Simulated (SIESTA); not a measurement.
Crystal: CuAu.

```
CELL_PARAMETERS angstrom
1.44306 0.83315 4.25617
-1.44306 0.83315 4.25617
0.00000 -1.66630 4.25617
ATOMIC_POSITIONS crystal
Au 0.00000 0.00000 0.00000
Cu 0.50000 0.50000 0.50000
```

The cell comes from a database or a generator and needn't be the stable form of this composition.

```yaml
Program: SIESTA 5.4.2
Task: single point
Functional: PBEsol
Potentials_or_basis: PseudoDojo 0.4 standard (PBEsol files)
Basis: DZP (energy shift 0.003 Ry; two zetas on semicore shells)
Grid_cutoff: 800 Ry
Energy_shift: 0.003 Ry
k_mesh: 11 × 11 × 11
Occupations: fermi-dirac, width 0.05 eV
Spin: no spin polarisation
```

On this cell: pressure -7.8 GPa; largest force under 0.003 eV/Å; band gap on the k mesh none (metal or under the smearing width).

The same run follows on a disturbed copy (atoms moved at random, drawn with an rms of 0.05 Å):

```
Au Cu
1.0
     1.44306    0.83315    4.25617
    -1.44306    0.83315    4.25617
     0.00000   -1.66630    4.25617
Au Cu
1 1
Direct
  0.99828 0.01213 0.98768
  0.50074 0.50143 0.49993
```

What does the disturbed cell give?

The energy (extrapolated to zero smearing) moves by +1.0 meV/atom; pressure -7.7 GPa; largest force 0.140 eV/Å; band gap on the k mesh none (metal or under the smearing width).

Forces in eV/Å, atoms in the order of the input:
```
Au   0.038 -0.050  0.125
Cu  -0.038  0.050 -0.125
```

Stress tensor (GPa, compression positive):
```
-8.62 -0.02  0.08
-0.02 -8.70 -0.05
 0.08 -0.05 -5.87
```

Caveats: short orbitals over semicore shells can move pressures by several GPa; the basis of atomic orbitals isn't converged, which shifts pressures, moduli and gaps.

Timing: two timed runs behind this (PBEsol single point; inputs of 2 atoms) needed 1.7 min of wall time each, on one thread of Arm Neoverse V2. Launch command: `siesta < CuAu.fdf > CuAu.out 2>&1`. The hosts were shared, so the times are rough.
